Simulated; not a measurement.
The system is CsI.

```
Cs I
1.0
     0.00000    3.90508    3.90508
     3.90508    0.00000    3.90508
     3.90508    3.90508    0.00000
Cs I
1 1
Direct
  0.00000 0.00000 0.00000
  0.50000 0.50000 0.50000
```

The cell comes from a database or a generator and needn't be the stable form of this composition.

Base run:

```yaml
Program: an electronic-structure code
Functional: PBEsol
Dispersion: D3(BJ)
Potentials_or_basis: all-electron LAPW, scalar-relativistic
Cutoff: 93 eV
Density_cutoff: 373 eV
Basis_error_allowed: 0.001 eV/atom
k_mesh: 6 × 6 × 6
Occupations: fermi-dirac, width 0.02 eV
Spin: no spin polarisation
```

Its results: band gap on the k mesh 3.79 eV, direct; pressure -1.2 GPa.

**Question.** The run is repeated on the same cell with these changes: dispersion from D3(BJ) to none; occupations from fermi-dirac, width 0.02 eV to gaussian, width 0.05 eV. What comes out?

**Answer.** Band gap on the k mesh 3.79 eV, direct; pressure -0.6 GPa.

Caveats: spin-orbit coupling is left out, which moves the levels of the heavy elements.

A k mesh can miss the band edges.

Not every run made on this cell is shown here.

Wall time of the runs with 2 atoms in the input: PBEsol single point, 4 s; PBEsol+D3(BJ) single point, 4.1 s. They ran on one thread of Arm Neoverse V1. Each time covers all that its run computed. The hosts were shared, so the times are rough. The program was a development build.
